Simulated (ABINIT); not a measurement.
# ZrS (Fm-3m) in ABINIT: notebook, part 2 of 2

ABINIT 10.8.3 (patched build).

**3. Band structure, revPBE**

run.abi reads:

```
# Datasets: ground state, then fixed potential
ndtset 2

# Pseudopotentials
pp_dirpath "./"
pseudos "Zr.GGA_PBE-JTH.xml, S.GGA_PBE-JTH.xml"

# Structure
acell 3.7123106012 3.7123106012 3.7123106012 Angstrom
rprim
     0.0000000000     0.7071067812     0.7071067812
     0.7071067812     0.0000000000     0.7071067812
     0.7071067812     0.7071067812     0.0000000000
ntypat 2
znucl 40 16
natom 2
typat 1 2
xred
     0.0000000000     0.0000000000     0.0000000000
     0.5000000000     0.5000000000     0.5000000000

# Plane-wave basis
ecut 544.227725 eV
pawecutdg 40.0

# Exchange and correlation
ixc 14

# Bands and occupations
occopt 3
tsmear 0.05 eV

# SCF cycle
nstep 100

# Output
iomode 3
prtwf 0
prteig 0
prtebands 0
enunit 1
prtden1 1
prtvha1 1
prtvclmb1 1
prtpot1 1

# Dataset 1
kptopt1 1
ngkpt1 9 9 9
nshiftk1 1
shiftk1 0.0 0.0 0.0
nband1 13
tolvrs1 1.0e-9

# Dataset 2: bands along G-X-W-K-G-L-U-W-L-K
iscf2 -2
getden2 1
nband2 19
nbdbuf2 4
tolwfr2 1.0e-11
kptopt2 -9
ndivsm2 5
prteig2 1
prtvol2 -3
kptbounds2
     0.0000000000     0.0000000000     0.0000000000
     0.5000000000     0.0000000000     0.5000000000
     0.5000000000     0.2500000000     0.7500000000
     0.3750000000     0.3750000000     0.7500000000
     0.0000000000     0.0000000000     0.0000000000
     0.5000000000     0.5000000000     0.5000000000
     0.6250000000     0.2500000000     0.6250000000
     0.5000000000     0.2500000000     0.7500000000
     0.5000000000     0.5000000000     0.5000000000
     0.3750000000     0.3750000000     0.7500000000
```

Potentials or basis: JTH PAW PBE v2.0.

Run with:

```
abinit run.abi > log 2>&1
```

Hardware: 1 thread of Arm Neoverse V2, shared host.

The run converged. Its results:

- Free energy: -1573.9078 eV
- Pressure: -0.2 GPa
- Band gap on the k mesh: none (metal or under the smearing width)
- Valence electrons inside the program's atomic spheres: Zr 9.06; S 3.68

Levels at the corners of the path, in eV from the Fermi level:
```
point  band 7  band 8  band 9  band 10  band 11  band 12
    Γ   -3.53   -3.53   -1.29    -1.29    -1.29    -0.63
    X   -4.46   -4.46   -3.37     0.55     2.39     2.39
    W   -5.89   -5.89    0.07     0.07     1.83     2.38
    K   -6.11   -5.27   -1.41     1.81     2.01     2.47
    Γ   -3.53   -3.53   -1.29    -1.29    -1.29    -0.63
    L   -5.94   -5.94    1.51     1.51     1.82     1.95
    U   -6.11   -5.27   -1.41     1.81     2.01     2.47
    W   -5.89   -5.89    0.07     0.07     1.83     2.38
    L   -5.94   -5.94    1.51     1.51     1.82     1.95
    K   -6.11   -5.27   -1.41     1.81     2.01     2.47
```

Caveat: the PAW data sets were made with another functional, which shifts forces and pressure a little.

**4. Equation of state, WC**

run.abi reads:

```
# Datasets: one volume each
ndtset 7
getwfk -1
scalecart1 3*0.9795861087
scalecart2 3*0.9864848297
scalecart3 3*0.9932883884
scalecart4 3*1.0000000000
scalecart5 3*1.0066227096
scalecart6 3*1.0131594038
scalecart7 3*1.0196128224

# Pseudopotentials
pp_dirpath "./"
pseudos "Zr.GGA_PBE-JTH.xml, S.GGA_PBE-JTH.xml"

# Structure
acell 3.7123106012 3.7123106012 3.7123106012 Angstrom
rprim
     0.0000000000     0.7071067812     0.7071067812
     0.7071067812     0.0000000000     0.7071067812
     0.7071067812     0.7071067812     0.0000000000
ntypat 2
znucl 40 16
natom 2
typat 1 2
xred
     0.0000000000     0.0000000000     0.0000000000
     0.5000000000     0.5000000000     0.5000000000

# Plane-wave basis
ecut 20.0
pawecutdg 40.0

# k points
kptopt 1
ngkpt 9 9 9
nshiftk 1
shiftk 0.0 0.0 0.0

# Exchange and correlation
ixc 23

# Bands and occupations
nband 13
occopt 3
tsmear 0.00183747

# SCF cycle
nstep 100
tolvrs 1.0e-9

# Output
iomode 3
prtwf 1
prtden 0
prteig 0
prtebands 0
```

Run with:

```
abinit run.abi > log 2>&1
```

The run converged. Its results:

| Item | Value |
| --- | --- |
| Equilibrium volume | 17.32 Å³/atom |
| Bulk modulus | 147 GPa |
| Pressure derivative of the bulk modulus | 4.4 |

Energy against volume, from the lowest point:
| volume (Å³/atom) | energy (meV/atom) |
| --- | --- |
| 17.003 | 2.73 |
| 17.364 | 0.00 |
| 17.726 | 4.12 |
| 18.088 | 14.32 |
| 18.450 | 30.00 |
| 18.811 | 50.49 |
| 19.173 | 75.39 |

Caveat: pressures at fixed basis lie under the slope of the energies; the PAW data sets were made with another functional, which shifts forces and pressure a little.

**5. Equation of state, PBEsol**

run.abi reads:

```
ndtset 7
getwfk -1
scalecart1 3*0.9795861087
scalecart2 3*0.9864848297
scalecart3 3*0.9932883884
scalecart4 3*1.0000000000
scalecart5 3*1.0066227096
scalecart6 3*1.0131594038
scalecart7 3*1.0196128224

pp_dirpath "./"
pseudos "Zr.GGA_PBE-JTH.xml, S.GGA_PBE-JTH.xml"

acell 3*1.0 Angstrom
rprim
     0.0000000000     2.6250000000     2.6250000000
     2.6250000000     0.0000000000     2.6250000000
     2.6250000000     2.6250000000     0.0000000000
ntypat 2
znucl 40 16
natom 2
typat 1 2
xred
     0.0000000000     0.0000000000     0.0000000000
     0.5000000000     0.5000000000     0.5000000000

ecut 20.0
pawecutdg 40.0

kptopt 1
ngkpt 9 9 9
nshiftk 1
shiftk 0.0 0.0 0.0

ixc -116133

nband 13
occopt 3
tsmear 0.05 eV

nstep 100
tolvrs 1.0e-9

iomode 3
prtwf 1
prtden 0
prteig 0
prtebands 0
enunit 1
```

Potentials or basis: JTH PAW PBE v2.0.

Run with:

```
abinit run.abi > log 2>&1
```

run.abo:

```text
.Version 10.8.3 of ABINIT
 DATASET    1 : space group Fm -3 m (#225); Bravais cF (face-center cubic)
================================================================================
 Values of the parameters that define the memory need for DATASET  1.
     intxc =       0    ionmov =       0      iscf =      17    lmnmax =      18
     lnmax =       6     mgfft =      30  mpssoang =       3    mqgrid =    3001
     natom =       2  nloc_mem =       2    nspden =       1   nspinor =       1
    nsppol =       1      nsym =      48    n1xccc =       1    ntypat =       2
    occopt =       3   xclevel =       2
       mpw =        1002          nfft =       27000          nkpt =          35
 PAW method is used; the additional fine FFT grid is defined by:
   mgfftf=        40    nfftf =     64000
================================================================================
================================================================================
[... 71 lines left out ...]
 DATASET    7 : space group Fm -3 m (#225); Bravais cF (face-center cubic)
================================================================================
 Values of the parameters that define the memory need for DATASET  7.
     intxc =       0    ionmov =       0      iscf =      17    lmnmax =      18
     lnmax =       6     mgfft =      30  mpssoang =       3    mqgrid =    3001
     natom =       2  nloc_mem =       2    nspden =       1   nspinor =       1
    nsppol =       1      nsym =      48    n1xccc =       1    ntypat =       2
    occopt =       3   xclevel =       2
       mpw =        1125          nfft =       27000          nkpt =          35
 PAW method is used; the additional fine FFT grid is defined by:
[... 1370 lines left out ...]
            acell      1.8897261259E+00  1.8897261259E+00  1.8897261259E+00 Bohr
           etotal1    -5.7919929789E+01
           etotal2    -5.7920000380E+01
           etotal3    -5.7919576307E+01
           etotal4    -5.7918713176E+01
           etotal5    -5.7917455128E+01
           etotal6    -5.7915850504E+01
           etotal7    -5.7913927925E+01
            fcart1    -0.0000000000E+00 -0.0000000000E+00 -0.0000000000E+00
                      -0.0000000000E+00 -0.0000000000E+00 -0.0000000000E+00
            fcart2    -0.0000000000E+00 -0.0000000000E+00 -0.0000000000E+00
                      -0.0000000000E+00 -0.0000000000E+00 -0.0000000000E+00
            fcart3    -0.0000000000E+00 -0.0000000000E+00 -0.0000000000E+00
                      -0.0000000000E+00 -0.0000000000E+00 -0.0000000000E+00
            fcart4    -0.0000000000E+00 -0.0000000000E+00 -0.0000000000E+00
                      -0.0000000000E+00 -0.0000000000E+00 -0.0000000000E+00
            fcart5    -0.0000000000E+00 -0.0000000000E+00 -0.0000000000E+00
                      -0.0000000000E+00 -0.0000000000E+00 -0.0000000000E+00
[... 38 lines left out ...]
                       0.0000000000E+00  0.0000000000E+00  0.0000000000E+00
           xangst1     0.0000000000E+00  0.0000000000E+00  0.0000000000E+00
                       2.5714135353E+00  2.5714135353E+00  2.5714135353E+00
           xangst2     0.0000000000E+00  0.0000000000E+00  0.0000000000E+00
                       2.5895226780E+00  2.5895226780E+00  2.5895226780E+00
           xangst3     0.0000000000E+00  0.0000000000E+00  0.0000000000E+00
                       2.6073820195E+00  2.6073820195E+00  2.6073820195E+00
           xangst4     0.0000000000E+00  0.0000000000E+00  0.0000000000E+00
                       2.6250000000E+00  2.6250000000E+00  2.6250000000E+00
           xangst5     0.0000000000E+00  0.0000000000E+00  0.0000000000E+00
                       2.6423846127E+00  2.6423846127E+00  2.6423846127E+00
           xangst6     0.0000000000E+00  0.0000000000E+00  0.0000000000E+00
                       2.6595434350E+00  2.6595434350E+00  2.6595434350E+00
           xangst7     0.0000000000E+00  0.0000000000E+00  0.0000000000E+00
                       2.6764836588E+00  2.6764836588E+00  2.6764836588E+00
             xred      0.0000000000E+00  0.0000000000E+00  0.0000000000E+00
                       5.0000000000E-01  5.0000000000E-01  5.0000000000E-01
 Calculation completed.
```

Hardware: 1 thread of Arm Neoverse V2, shared host.

Results:

* Equilibrium volume: 17.23 Å³/atom
* Bulk modulus: 147 GPa
* Pressure derivative of the bulk modulus: 4.4

Energy against volume, from the lowest point:
```
volume (Å³/atom)  energy (meV/atom)
          17.003               0.96
          17.364               0.00
          17.726               5.77
          18.088              17.51
          18.450              34.63
          18.811              56.46
          19.173              82.62
```

Caveat: pressures at fixed basis lie under the slope of the energies; the PAW data sets were made with another functional, which shifts forces and pressure a little.

**6. Overview**

```tsv
task	level	spin	gap on the mesh (eV)	pressure (GPa)	V0 of scaled cells (Å³/atom)	B0 (GPa)
band structure	SOGGA	SOC, no magnetisation	none	-8.3	-	-
band structure	revPBE	off	none	-0.2	-	-
equation of state	WC	off	-	-	17.32	147
equation of state	PBEsol	off	-	-	17.23	147
```

Alike in all rows: potentials or basis JTH PAW PBE v2.0; cell as given; k mesh 9 × 9 × 9; cutoff (eV) 544; smearing fermi-dirac 0.05 eV.

Caveats: the PAW data sets were made with another functional, which shifts forces and pressure a little; pressures at fixed basis lie under the slope of the energies (some runs).

Absolute energies hang on the potentials; compare differences alone.
